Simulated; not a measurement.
# What is wrong with this input? (Nb2C)

The input below was meant for crystalline Nb2C, with PBE, plane waves and PAW.

```yaml
crystal:
  lattice:
    - [3.1483736437, 0.0, 0.0]
    - [-1.5741868219, 2.7265715561, 0.0]
    - [0.0, 0.0, 4.9956079]
  atoms:
    - { symbol: Nb, position: [0.6666666667, 0.3333333333, 0.74864809] }
    - { symbol: Nb, position: [0.3333333333, 0.6666666667, 0.25135191] }
    - { symbol: C, position: [0.0, 0.0, 0.0] }
basis:
  ecutwfc: 420
kpoints:
  mp_grid: { grid: [15, 15, 8] }
hamiltonian:
  xc: pbe
  hubbard: { sites: [{ species: Fe, l: d, u_eff: 4.0 }] }
scf:
  occupations: { method: gaussian, width: 0.1 }
output:
  forces: true
  stress: true
  eigenvalues: true
```

Output, shortened:

```text
Error: inconsistent input (hamiltonian.hubbard.sites[].species, crystal.atoms): hamiltonian.hubbard: Fe is not a species of this cell
```

Question: Why did this happen?

Answer: The fault is a Hubbard U on a species that isn't in the cell. The entry names no atom of the cell. The cure is the entry removed.

Mended input, as a difference:

```diff
 hamiltonian:
-  hubbard: { sites: [{ species: Fe, l: d, u_eff: 4.0 }] }
```

Result of the mended run: a pressure of -2.58 GPa, a largest force of 0.302 eV/Å, no gap.